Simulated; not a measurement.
# LaGeAu, a database entry at a rescaled volume

```
La Au Ge
1.0
     4.45523    0.00000    0.00000
    -2.22762    3.85835    0.00000
     0.00000    0.00000    8.14812
La Au Ge
2 2 2
Cartesian
  0.0000 0.0000 0.0782
  0.0000 0.0000 4.1523
  -0.0002 2.5724 2.0370
  2.2274 1.2860 6.1111
  -0.0002 2.5724 6.3335
  2.2274 1.2860 2.2595
```

The numbers come from plane-wave PAW DFT: r2SCAN, spin-orbit coupling, 500 eV, 9×9×4 Γ-centred k points, fermi-dirac occupations (width 0.063 eV). Nothing was relaxed.

The state carries no moments; the state need not be the lowest.

Question: Is the cell too large or too small?

Answer: The pressure is 1.8 GPa (compression positive), so with the atoms held at these fractions the cell would first expand.

Question: What happens at the Fermi level?

Answer: It is a metal, with about 1.3 states/eV a cell as the mean within 0.25 eV of the Fermi level, mostly La d (59 %) and Ge p (16 %).

Question: Which element gives electrons and which takes them?

Answer: Bader charges in e: La +1.65, Ge -0.56, Au -1.09. In the mean La gives up most and Au takes most.

Question: What is the formation energy?

Answer: -0.99 eV an atom against the elements' usual phases (free molecules for gases, crystals otherwise, with no correction for O₂ or N₂), so it is bound against them; other compounds may still compete. Relaxing would lower it.

Question: Are the atoms at rest?

Answer: Nearly at rest: the largest force is 0.050 eV/Å.

Origin: a database entry at a rescaled volume. Caveats: f levels without a U or exact exchange are poorly placed.

Timing: the run behind this (6 atoms in its input) needed 3.1 min of wall time on 2 threads (processor not recorded). The program was a development build.
